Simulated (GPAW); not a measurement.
# AlAs (F-43m) in GPAW: a series of runs, part 2 of 3

GPAW 26.7.0. Earlier steps stand in the parts before.

### Step 3. Phonons, PBE+D3(BJ)

run.py reads:

```python
import json
import numpy as np
from ase import Atoms
from ase.calculators.mixing import SumCalculator
from ase.constraints import FixSymmetry
from ase.filters import FrechetCellFilter
from ase.io import read, write
from ase.optimize import BFGS
from dftd3.ase import DFTD3
from phonopy import Phonopy
from phonopy.structure.atoms import PhonopyAtoms
from gpaw import GPAW, PW

atoms = read('POSCAR')

calc = GPAW(mode=PW(600),
            xc='PBE',
            kpts={'size': (8, 8, 8), 'gamma': True},
            occupations={'name': 'fermi-dirac', 'width': 0.05},
            nbands=11,
            convergence={'density': 1e-06, 'eigenstates': 1e-09},
            eigensolver='ppcg',
            maxiter=80,
            txt='gpaw.txt')
atoms.calc = SumCalculator([calc, DFTD3(method='pbe', damping='d3bj')])
atoms.set_constraint(FixSymmetry(atoms))
BFGS(FrechetCellFilter(atoms), trajectory='relax.traj', logfile='-').run(fmax=0.005, steps=40)
atoms.set_constraint()
energy = atoms.get_potential_energy()
forces = atoms.get_forces()
stress = atoms.get_stress()
calc.write('gs.gpw')
write('result.traj', atoms)
print('Cell:', atoms.cell.cellpar().round(4))
print(atoms.get_scaled_positions().round(5))

def force_constants(scale):
    unit = PhonopyAtoms(symbols=atoms.get_chemical_symbols(), cell=atoms.cell[:] * scale**(1 / 3),
                        scaled_positions=atoms.get_scaled_positions())
    ph = Phonopy(unit, supercell_matrix=np.diag([1, 1, 1]), primitive_matrix=np.eye(3), symprec=1e-4)
    ph.generate_displacements(distance=0.02)
    forces = []
    for i, sc in enumerate(ph.supercells_with_displacements):
        a = Atoms(sc.symbols, cell=sc.cell, scaled_positions=sc.scaled_positions, pbc=True)
        c = GPAW(mode=PW(600),
                 xc='PBE',
                 kpts={'size': (8, 8, 8), 'gamma': True},
                 occupations={'name': 'fermi-dirac', 'width': 0.05},
                 nbands=11,
                 convergence={'density': 1e-06, 'eigenstates': 1e-09},
                 eigensolver='ppcg',
                 maxiter=80,
                 txt=f'disp-{scale:.3f}-{i:02d}.txt')
        a.calc = SumCalculator([c, DFTD3(method='pbe', damping='d3bj')])
        f = a.get_forces()
        forces.append(f - f.mean(axis=0))
        print(f'displacement {i}: drift', f.mean(axis=0).round(5), flush=True)
    ph.forces = forces
    ph.produce_force_constants()
    ph.symmetrize_force_constants()
    return ph

qpoints = [[0.0, 0.0, 0.0]]
results = {}
for scale in [1.0]:
    ph = force_constants(scale)
    ph.run_qpoints(qpoints)
    nu = ph.qpoints.frequencies * 33.35641  # THz to cm^-1
    results[f'{scale:.3f}'] = nu.tolist()
    for qp, f in zip(qpoints, nu):
        print(scale, np.round(qp, 4), f.round(2))
json.dump(results, open('phonons.json', 'w'))
```

POSCAR reads:

```
AlAs
1.0
    0.0000000000      2.8304000000      2.8304000000
    2.8304000000      0.0000000000      2.8304000000
    2.8304000000      2.8304000000      0.0000000000
As Al
1 1
Direct
    0.7500000000      0.7500000000      0.7500000000
    0.0000000000      0.0000000000      0.0000000000
```

Potentials or basis: GPAW PAW data sets (gpaw-data 1.2.1), pw.

Run with:

```bash
OMP_NUM_THREADS=1 python run.py
```

gpaw.txt:

```text
__  _  _
 | _ |_)|_||  |
 |__||  | ||/\| - 26.7.0

Input parameters:
  mode=PW(ecut=600.0),
  convergence={'density': 1e-06, 'eigenstates': 1e-09},
  eigensolver=PPCG(niter=2, min_niter=1, max_buffer_mem=209715200, blocksize=None, rr_modulo=5, include_cg=True, promote_inner_dtype=False, tolerances=None),
  kpts=MonkhorstPack(size=(8, 8, 8), gamma=True),
  maxiter=80,
  nbands=11,
  occupations=Occupations(name='fermi-dirac', width=0.05),
  xc=XC(name='PBE')

Diagonalizing LCAO Hamiltonian
Converting LCAO to pw mode

                    As

       Al

Atoms  # Å, Bohr magnetons
|   | symbol |         x |         y |         z |    initial magnetic moments |
|---|--------|-----------|-----------|-----------|-----------------------------|
| 0 |     As |  4.245600 |  4.245600 |  4.245600 | ( 0.0000,  0.0000,  0.0000) |
| 1 |     Al | -0.000000 | -0.000000 | -0.000000 | ( 0.0000,  0.0000,  0.0000) |

Unit cell  # Å
| periodic |        x |        y |        z |  lengths |    angles |
|----------|----------|----------|----------|----------|-----------|
|      yes | 0.000000 | 2.830400 | 2.830400 | 4.002790 | 60.000000 |
|      yes | 2.830400 | 0.000000 | 2.830400 | 4.002790 | 60.000000 |
|      yes | 2.830400 | 2.830400 | 0.000000 | 4.002790 | 60.000000 |

Number of symmetries: 24
Symmetry operations  # r_c * U_cc + t_c -> r_c
|    | kind |            matrix            |
|----|------|------------------------------|
|  0 |  E   |  1, 0, 0,  0, 1, 0,  0, 0, 1 |
[... 423 lines left out ...]
  ----------------------------
  Free energy:      -9.352620
  Extrapolated:     -9.352620
[... 26 lines left out ...]
Stress tensor  # eV/Ang^3
|         x |         y |         z |
|-----------|-----------|-----------|
| -0.017431 | -0.000000 |  0.000000 |
| -0.000000 | -0.017431 |  0.000000 |
|  0.000000 |  0.000000 | -0.017431 |

Forces  # eV/Ang
|        x |        y |        z |
|----------|----------|----------|
| -0.00000 | -0.00000 | -0.00000 |  # As   0
| -0.00000 | -0.00000 | -0.00000 |  # Al   1

Interpolating wave functions to new cell

                    As

       Al

Atoms  # Å, Bohr magnetons
|   | symbol |         x |         y |         z |    initial magnetic moments |
|---|--------|-----------|-----------|-----------|-----------------------------|
| 0 |     As |  4.254656 |  4.254656 |  4.254656 | ( 0.0000,  0.0000,  0.0000) |
| 1 |     Al | -0.000000 | -0.000000 | -0.000000 | ( 0.0000,  0.0000,  0.0000) |

Unit cell  # Å
| periodic |        x |         y |        z |  lengths |    angles |
|----------|----------|-----------|----------|----------|-----------|
|      yes | 0.000000 |  2.836437 | 2.836437 | 4.011328 | 60.000000 |
|      yes | 2.836437 | -0.000000 | 2.836437 | 4.011328 | 60.000000 |
|      yes | 2.836437 |  2.836437 | 0.000000 | 4.011328 | 60.000000 |

Number of symmetries: 24
Symmetry operations  # r_c * U_cc + t_c -> r_c
|    | kind |            matrix            |
|----|------|------------------------------|
|  0 |  E   |  1, 0, 0,  0, 1, 0,  0, 0, 1 |
|  1 |  σ   |  1, 0, 0,  0, 0, 1,  0, 1, 0 |
|  2 |  σ   |  1, 0,-1,  0, 1,-1,  0, 0,-1 |
|  3 |  C3  |  1, 0,-1,  0, 0,-1,  0, 1,-1 |
|  4 |  C3  |  1,-1, 0,  0,-1, 1,  0,-1, 0 |
|  5 |  σ   |  1,-1, 0,  0,-1, 0,  0,-1, 1 |
|  6 |  σ   |  0, 1, 0,  1, 0, 0,  0, 0, 1 |
|  7 |  C3  |  0, 1, 0,  0, 0, 1,  1, 0, 0 |
|  8 |  C2  |  0, 1,-1,  1, 0,-1,  0, 0,-1 |
[... 199 lines left out ...]
Stress tensor  # eV/Ang^3
|         x |         y |         z |
|-----------|-----------|-----------|
| -0.015011 |  0.000000 |  0.000000 |
|  0.000000 | -0.015011 |  0.000000 |
|  0.000000 |  0.000000 | -0.015011 |

Forces  # eV/Ang
|       x |        y |        z |
|---------|----------|----------|
| 0.00000 | -0.00000 | -0.00000 |  # As   0
| 0.00000 | -0.00000 |  0.00000 |  # Al   1

# Writing to gs.gpw (mode='')
```

disp-1.000-00.txt:

```text
__  _  _
 | _ |_)|_||  |
 |__||  | ||/\| - 26.7.0

Input parameters:
  mode=PW(ecut=600.0),
  convergence={'density': 1e-06, 'eigenstates': 1e-09},
  eigensolver=PPCG(niter=2, min_niter=1, max_buffer_mem=209715200, blocksize=None, rr_modulo=5, include_cg=True, promote_inner_dtype=False, tolerances=None),
[... 207 lines left out ...]
|          8 |        13.129 |     0.000 |
|          9 |        13.276 |     0.000 |
|         10 |        13.277 |     0.000 |

Gap: 1.387 eV
Transition (v -> c):
  (s=0, k=0, n=3, [0.00, 0.00, 0.00]) -> (s=0, k=145, n=4, [0.50, 0.50, 0.00])
Direct/indirect transitions are different
Direct gap: 1.958 eV
Transition at: (s=0, k=0, n=3, [0.00, 0.00, 0.00])

Forces  # eV/Ang
|        x |        y |        z |
|----------|----------|----------|
| -0.00548 | -0.13412 | -0.13412 |  # As   0
|  0.00548 |  0.13412 |  0.13412 |  # Al   1
```

What came out:

| Item | Value |
| --- | --- |
| Free energy | -9.9857 eV |
| Relaxed volume | 22.82 Å³/atom |
| Relaxed cell | a = 4.011 Å, b = 4.011 Å, c = 4.011 Å, α = 60.00°, β = 60.00°, γ = 60.00° |
| Space group after relaxing (to 0.05 Å) | F-43m (No. 216) |
| Pressure after relaxing | 0.0 GPa |
| Band gap on the k mesh | 1.44 eV, indirect (least direct gap 2.01 eV) |
| Highest phonon frequency at Γ, LO-TO splitting left out | 360 cm⁻¹ |
| Dispersion energy per atom | -0.315 eV |

Final structure:
```
As Al
1.0
     0.00000    2.83644    2.83644
     2.83644    0.00000    2.83644
     2.83644    2.83644    0.00000
As Al
1 1
Direct
  0.75000 0.75000 0.75000
  0.00000 0.00000 0.00000
```

Levels at points of the mesh, in eV from the valence-band top:
```
           k point  band 1  band 2  band 3  band 4  band 5  band 6  band 7
(0.00, 0.00, 0.00)  -11.83    0.00    0.00    0.00    2.01    4.28    4.28
(0.50, 0.50, 0.00)   -9.87   -5.41   -2.16   -2.16    1.44    2.29   10.30
(0.50, 0.50, 0.50)  -10.42   -5.54   -0.82   -0.82    2.12    4.68    4.68
```

Phonon frequencies in cm⁻¹ (negative: imaginary):
```tsv
q point	frequencies
(0.000, 0.000, 0.000)	0 0 0 360 360 360
```

Caveat: the LO-TO splitting is left out. A k mesh can miss the band edges.

### Step 4. Gruneisen, AM05

Edit run.py of step 3 so:

```diff
@@ -3,3 +3,2 @@
 from ase import Atoms
-from ase.calculators.mixing import SumCalculator
 from ase.constraints import FixSymmetry
@@ -8,6 +7,7 @@
 from ase.optimize import BFGS
-from dftd3.ase import DFTD3
 from phonopy import Phonopy
 from phonopy.structure.atoms import PhonopyAtoms
-from gpaw import GPAW, PW
+from gpaw import GPAW, PW, setup_paths
+
+setup_paths.insert(0, '.')
 
@@ -16,3 +16,3 @@
 calc = GPAW(mode=PW(600),
-            xc='PBE',
+            xc='AM05',
             kpts={'size': (8, 8, 8), 'gamma': True},
@@ -21,6 +21,5 @@
             convergence={'density': 1e-06, 'eigenstates': 1e-09},
-            eigensolver='ppcg',
-            maxiter=80,
+            maxiter=150,
             txt='gpaw.txt')
-atoms.calc = SumCalculator([calc, DFTD3(method='pbe', damping='d3bj')])
+atoms.calc = calc
 atoms.set_constraint(FixSymmetry(atoms))
@@ -45,4 +44,4 @@
         a = Atoms(sc.symbols, cell=sc.cell, scaled_positions=sc.scaled_positions, pbc=True)
-        c = GPAW(mode=PW(600),
-                 xc='PBE',
+        c = GPAW(mode=PW(510),
+                 xc='AM05',
                  kpts={'size': (8, 8, 8), 'gamma': True},
@@ -51,6 +50,5 @@
                  convergence={'density': 1e-06, 'eigenstates': 1e-09},
-                 eigensolver='ppcg',
-                 maxiter=80,
+                 maxiter=150,
                  txt=f'disp-{scale:.3f}-{i:02d}.txt')
-        a.calc = SumCalculator([c, DFTD3(method='pbe', damping='d3bj')])
+        a.calc = c
         f = a.get_forces()
@@ -66,3 +64,3 @@
 results = {}
-for scale in [1.0]:
+for scale in [0.99, 1.0, 1.01]:
     ph = force_constants(scale)
@@ -73,2 +71,8 @@
         print(scale, np.round(qp, 4), f.round(2))
+
+lo, mid, hi = (np.array(results[x]) for x in ('0.990', '1.000', '1.010'))
+gamma = np.where(abs(mid) > 5, -(hi - lo) / (np.log(1.01 / 0.99) * np.where(abs(mid) > 5, mid, 1)), 0)
+results['gamma'] = gamma.tolist()
+print('Mode Grueneisen parameters:')
+print(gamma.round(3))
 json.dump(results, open('phonons.json', 'w'))
```

POSCAR is that of step 3.

Potentials or basis: PAW data sets generated in the run's folder for this functional, pw.

Run with:

```bash
gpaw-setup -f AM05 Al As
OMP_NUM_THREADS=1 python run.py
```

gpaw.txt:

```text
__  _  _
 | _ |_)|_||  |
 |__||  | ||/\| - 26.7.0

Input parameters:
  mode=PW(ecut=600.0),
  convergence={'density': 1e-06, 'eigenstates': 1e-09},
  kpts=MonkhorstPack(size=(8, 8, 8), gamma=True),
  maxiter=150,
  nbands=11,
  occupations=Occupations(name='fermi-dirac', width=0.05),
  xc=XC(name='AM05')

Diagonalizing LCAO Hamiltonian
Converting LCAO to pw mode

                    As

       Al

Atoms  # Å, Bohr magnetons
|   | symbol |         x |         y |         z |    initial magnetic moments |
|---|--------|-----------|-----------|-----------|-----------------------------|
| 0 |     As |  4.245600 |  4.245600 |  4.245600 | ( 0.0000,  0.0000,  0.0000) |
| 1 |     Al | -0.000000 | -0.000000 | -0.000000 | ( 0.0000,  0.0000,  0.0000) |

Unit cell  # Å
| periodic |        x |        y |        z |  lengths |    angles |
|----------|----------|----------|----------|----------|-----------|
|      yes | 0.000000 | 2.830400 | 2.830400 | 4.002790 | 60.000000 |
|      yes | 2.830400 | 0.000000 | 2.830400 | 4.002790 | 60.000000 |
|      yes | 2.830400 | 2.830400 | 0.000000 | 4.002790 | 60.000000 |

Number of symmetries: 24
Symmetry operations  # r_c * U_cc + t_c -> r_c
|    | kind |            matrix            |
|----|------|------------------------------|
|  0 |  E   |  1, 0, 0,  0, 1, 0,  0, 0, 1 |
|  1 |  σ   |  1, 0, 0,  0, 0, 1,  0, 1, 0 |
|  2 |  σ   |  1, 0,-1,  0, 1,-1,  0, 0,-1 |
|  3 |  C3  |  1, 0,-1,  0, 0,-1,  0, 1,-1 |
|  4 |  C3  |  1,-1, 0,  0,-1, 1,  0,-1, 0 |
|  5 |  σ   |  1,-1, 0,  0,-1, 0,  0,-1, 1 |
|  6 |  σ   |  0, 1, 0,  1, 0, 0,  0, 0, 1 |
|  7 |  C3  |  0, 1, 0,  0, 0, 1,  1, 0, 0 |
|  8 |  C2  |  0, 1,-1,  1, 0,-1,  0, 0,-1 |
[... 201 lines left out ...]
Stress tensor  # eV/Ang^3
|         x |         y |         z |
|-----------|-----------|-----------|
| -0.007051 | -0.000000 |  0.000000 |
| -0.000000 | -0.007051 | -0.000000 |
|  0.000000 | -0.000000 | -0.007051 |

Forces  # eV/Ang
|        x |        y |        z |
|----------|----------|----------|
|  0.00000 | -0.00000 | -0.00000 |  # As   0
| -0.00000 | -0.00000 | -0.00000 |  # Al   1

Interpolating wave functions to new cell

                    As

       Al

Atoms  # Å, Bohr magnetons
|   | symbol |         x |         y |         z |    initial magnetic moments |
|---|--------|-----------|-----------|-----------|-----------------------------|
| 0 |     As |  4.250451 |  4.250451 |  4.250451 | ( 0.0000,  0.0000,  0.0000) |
| 1 |     Al | -0.000000 | -0.000000 | -0.000000 | ( 0.0000,  0.0000,  0.0000) |

Unit cell  # Å
| periodic |        x |         y |        z |  lengths |    angles |
|----------|----------|-----------|----------|----------|-----------|
|      yes | 0.000000 |  2.833634 | 2.833634 | 4.007364 | 60.000000 |
|      yes | 2.833634 | -0.000000 | 2.833634 | 4.007364 | 60.000000 |
|      yes | 2.833634 |  2.833634 | 0.000000 | 4.007364 | 60.000000 |

Number of symmetries: 24
Symmetry operations  # r_c * U_cc + t_c -> r_c
|    | kind |            matrix            |
|----|------|------------------------------|
|  0 |  E   |  1, 0, 0,  0, 1, 0,  0, 0, 1 |
|  1 |  σ   |  1, 0, 0,  0, 0, 1,  0, 1, 0 |
|  2 |  σ   |  1, 0,-1,  0, 1,-1,  0, 0,-1 |
|  3 |  C3  |  1, 0,-1,  0, 0,-1,  0, 1,-1 |
|  4 |  C3  |  1,-1, 0,  0,-1, 1,  0,-1, 0 |
|  5 |  σ   |  1,-1, 0,  0,-1, 0,  0,-1, 1 |
|  6 |  σ   |  0, 1, 0,  1, 0, 0,  0, 0, 1 |
|  7 |  C3  |  0, 1, 0,  0, 0, 1,  1, 0, 0 |
|  8 |  C2  |  0, 1,-1,  1, 0,-1,  0, 0,-1 |
[... 199 lines left out ...]
Stress tensor  # eV/Ang^3
|         x |         y |         z |
|-----------|-----------|-----------|
| -0.005447 | -0.000000 |  0.000000 |
| -0.000000 | -0.005447 |  0.000000 |
|  0.000000 |  0.000000 | -0.005447 |

Forces  # eV/Ang
|        x |        y |        z |
|----------|----------|----------|
| -0.00000 |  0.00000 |  0.00000 |  # As   0
|  0.00000 | -0.00000 | -0.00000 |  # Al   1

Interpolating wave functions to new cell

                    As

       Al

Atoms  # Å, Bohr magnetons
|   | symbol |         x |         y |         z |    initial magnetic moments |
|---|--------|-----------|-----------|-----------|-----------------------------|
| 0 |     As |  4.267210 |  4.267210 |  4.267210 | ( 0.0000,  0.0000,  0.0000) |
| 1 |     Al | -0.000000 | -0.000000 | -0.000000 | ( 0.0000,  0.0000,  0.0000) |

Unit cell  # Å
| periodic |        x |        y |        z |  lengths |    angles |
|----------|----------|----------|----------|----------|-----------|
|      yes | 0.000000 | 2.844807 | 2.844807 | 4.023165 | 60.000000 |
|      yes | 2.844807 | 0.000000 | 2.844807 | 4.023165 | 60.000000 |
|      yes | 2.844807 | 2.844807 | 0.000000 | 4.023165 | 60.000000 |

Number of symmetries: 24
Symmetry operations  # r_c * U_cc + t_c -> r_c
|    | kind |            matrix            |
|----|------|------------------------------|
|  0 |  E   |  1, 0, 0,  0, 1, 0,  0, 0, 1 |
|  1 |  σ   |  1, 0, 0,  0, 0, 1,  0, 1, 0 |
|  2 |  σ   |  1, 0,-1,  0, 1,-1,  0, 0,-1 |
|  3 |  C3  |  1, 0,-1,  0, 0,-1,  0, 1,-1 |
|  4 |  C3  |  1,-1, 0,  0,-1, 1,  0,-1, 0 |
|  5 |  σ   |  1,-1, 0,  0,-1, 0,  0,-1, 1 |
|  6 |  σ   |  0, 1, 0,  1, 0, 0,  0, 0, 1 |
|  7 |  C3  |  0, 1, 0,  0, 0, 1,  1, 0, 0 |
|  8 |  C2  |  0, 1,-1,  1, 0,-1,  0, 0,-1 |
[... 199 lines left out ...]
Stress tensor  # eV/Ang^3
|         x |         y |         z |
|-----------|-----------|-----------|
| -0.000092 |  0.000000 | -0.000000 |
|  0.000000 | -0.000092 |  0.000000 |
| -0.000000 |  0.000000 | -0.000092 |

Forces  # eV/Ang
|       x |        y |        z |
|---------|----------|----------|
| 0.00000 | -0.00000 |  0.00000 |  # As   0
| 0.00000 | -0.00000 | -0.00000 |  # Al   1

# Writing to gs.gpw (mode='')
```

stdout:

```text
Step          Energy          fmax
BFGS:    0       -9.596901        0.159888
BFGS:    1       -9.597876        0.123923
BFGS:    2       -9.599376        0.002128
Cell: [ 4.0232  4.0232  4.0232 60.     60.     60.    ]
[[0.75 0.75 0.75]
 [1.   1.   0.  ]]
displacement 0: drift [-0. -0. -0.]
displacement 1: drift [-0.  0.  0.]
0.99 [0. 0. 0.] [ -0.     0.     0.   357.82 357.82 357.82]
displacement 0: drift [ 0. -0. -0.]
displacement 1: drift [0. 0. 0.]
1.0 [0. 0. 0.] [ -0.   -0.    0.  353.7 353.7 353.7]
displacement 0: drift [-0.  0.  0.]
displacement 1: drift [-0.  0.  0.]
1.01 [0. 0. 0.] [ -0.     0.     0.   349.66 349.66 349.66]
Mode Grueneisen parameters:
[[0.    0.    0.    1.153 1.153 1.153]]
```

disp-0.990-00.txt:

```text
__  _  _
 | _ |_)|_||  |
 |__||  | ||/\| - 26.7.0

Input parameters:
  mode=PW(ecut=510.0),
  convergence={'density': 1e-06, 'eigenstates': 1e-09},
  kpts=MonkhorstPack(size=(8, 8, 8), gamma=True),
[... 204 lines left out ...]
|          6 |         8.470 |     0.000 |
|          7 |         8.497 |     0.000 |
|          8 |        13.102 |     0.000 |
|          9 |        13.214 |     0.000 |
|         10 |        13.215 |     0.000 |

Gap: 1.339 eV
Transition (v -> c):
  (s=0, k=0, n=3, [0.00, 0.00, 0.00]) -> (s=0, k=145, n=4, [0.50, 0.50, 0.00])
Direct/indirect transitions are different
Direct gap: 1.933 eV
Transition at: (s=0, k=0, n=3, [0.00, 0.00, 0.00])

Forces  # eV/Ang
|        x |        y |        z |
|----------|----------|----------|
| -0.00539 | -0.13209 | -0.13209 |  # As   0
|  0.00539 |  0.13209 |  0.13209 |  # Al   1
```

What came out:

- Free energy: -9.5994 eV
- Relaxed volume: 23.02 Å³/atom
- Relaxed cell: a = 4.023 Å, b = 4.023 Å, c = 4.023 Å, α = 60.00°, β = 60.00°, γ = 60.00°
- Space group after relaxing (to 0.05 Å): F-43m (No. 216)
- Pressure after relaxing: 0.0 GPa
- Band gap on the k mesh: 1.41 eV, indirect (least direct gap 1.91 eV)
- Highest phonon frequency at Γ, LO-TO splitting left out: 354 cm⁻¹

Final structure:
```
As Al
1.0
     0.00000    2.84481    2.84481
     2.84481    0.00000    2.84481
     2.84481    2.84481    0.00000
As Al
1 1
Direct
  0.75000 0.75000 0.75000
  0.00000 0.00000 0.00000
```

Levels at points of the mesh, in eV from the valence-band top:
```csv
k point,band 1,band 2,band 3,band 4,band 5,band 6,band 7
"(0.00, 0.00, 0.00)",-11.78,0.00,0.00,0.00,1.91,4.23,4.23
"(0.50, 0.50, 0.00)",-9.86,-5.38,-2.15,-2.15,1.41,2.27,10.18
"(0.50, 0.50, 0.50)",-10.39,-5.51,-0.82,-0.82,2.07,4.63,4.63
```

Phonon frequencies in cm⁻¹ (negative: imaginary):
```csv
q point,frequencies
"(0.000, 0.000, 0.000)",0 0 0 354 354 354
```

Mode Grüneisen parameters of phonons at Γ, in order of frequency: 1.15, 1.15, 1.15

Caveat: the cutoff is short for stress and forces, so pressures can be off by a GPa or more; the density grid can change from cell to cell, which puts small steps into energies and stress; the LO-TO splitting is left out.

(Continued in part 3 of 3.)
